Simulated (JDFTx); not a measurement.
# YSi2 under changes of volume

One of the cells (17.715 Å³/atom); the others are scaled copies at fixed shape and fractional positions:

```
CELL_PARAMETERS angstrom
3.85000 0.00000 0.00000
-1.92500 3.33420 0.00000
0.00000 0.00000 4.14000
ATOMIC_POSITIONS crystal
Y 0.00000 0.00000 0.00000
Si 0.66667 0.33333 0.50000
Si 0.33333 0.66667 0.50000
```

| Item | Value |
| --- | --- |
| Program | JDFTx 1.7.0 (patched build) |
| Functional | PBE |
| Potentials or basis | PseudoDojo-SR-PBE-0.5-standard |
| Cutoff | 980 eV |
| Density cutoff | 7837 eV |
| k mesh | 8 × 8 × 7 |
| Occupations | fermi-dirac, width 0.05 eV |
| Spin | no spin polarisation |

```tsv
volume (Å³/atom)	energy over the lowest point (meV/atom)	pressure (GPa)
16.652	146.52	20.3
17.006	105.64	16.7
17.360	?	?
17.715	45.78	10.6
18.069	25.23	8.0
18.423	10.08	5.7
18.777	0.00	3.6
```

Q: What does the run at 17.360 Å³/atom give?

A: Energy over the lowest point 72.32 meV/atom; pressure 13.5 GPa.

Worked out: A Birch-Murnaghan fit of order 3 (a polynomial in V^(-2/3)) to the other rows has no minimum within the range. It gives 72.37 meV/atom at 17.360 Å³/atom, against the run's 72.32, and -dE/dV = 13.5 GPa, against 13.5.

Energies are extrapolated to zero smearing.

Run times: 7 timed runs behind this (PBE equation of state; inputs of 3 atoms) needed 76 s to 1.7 min of wall time each (median 82 s), on one thread of Intel Xeon Platinum 8488C (Sapphire Rapids). Launch command: `jdftx -c 1 -i YSi2.in -o YSi2.out`. The hosts were shared, so the times are rough.
